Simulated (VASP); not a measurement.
Runs of VASP 6.6.1 on HfSb2. It takes space group P4/nmm (No. 129, tetragonal). The conventional cell has a = 4.123 Å, b = 4.123 Å, c = 8.534 Å, α = 90.00°, β = 90.00°, γ = 90.00°. Hf (site symmetry 4mm) has 9 Sb at 3.01 to 3.08 Å as nearest neighbours. Sb (site symmetry -4m2) is surrounded by 4 Sb at 2.92 Å and 4 Hf at 3.06 Å. Around Sb (site symmetry 4mm) lie 5 Hf at 3.01 to 3.08 Å. The cell comes from a database or a generator and needn't be the stable form of this composition.

| task | level | cell | cutoff (eV) | smearing | gap on the mesh (eV) | pressure (GPa) | relaxed volume (Å³/atom) | largest force (eV/Å) |
| --- | --- | --- | --- | --- | --- | --- | --- | --- |
| relaxation of cell and atoms | SCAN | relaxed | 600 | gaussian 0.05 eV | none | 0.0 | 23.72 | - |
| relaxation of cell and atoms | r2SCAN | relaxed | 600 | gaussian 0.05 eV | none | 0.0 | 24.20 | 0.01 |
| relaxation of cell and atoms | r2SCAN+D3(BJ) | relaxed | 600 | gaussian 0.05 eV | none | 0.0 | (a) | 0.01 |
| single point | r2SCAN | as given | 520 | fermi-dirac 0.05 eV | none | (b) | - | 0.04 |

Alike in all rows: potentials or basis VASP PAW PBE potentials, release 64 (Hf_pv, Sb); no spin polarisation; k mesh 7 × 7 × 3.

Problem. Estimate the missing entries.

Solution. (a) 23.76; (b) 0.1.

Caveats: the PAW data sets were made with another functional, which shifts forces and pressure a little; pairwise dispersion overbinds metals, which lowers pressure and volume (some runs).

A k mesh can miss the band edges, and the runs leave out spin-orbit coupling on Hf, Sb.

A gap of «none» marks a metal or a gap under the smearing width.

Wall time of the runs with 6 atoms in the input: r2SCAN single point, 2.5 min; r2SCAN cell relaxation, 11 min; r2SCAN+D3(BJ) cell relaxation, 11 min; SCAN cell relaxation, 21 min. They ran on one MPI rank of Intel Xeon 6975P-C (Granite Rapids). Launch command: `mpirun -np 1 vasp_std > vasp.out`. The times give a sense of scale, and aren't a controlled comparison. The hosts were shared, so the times are rough.
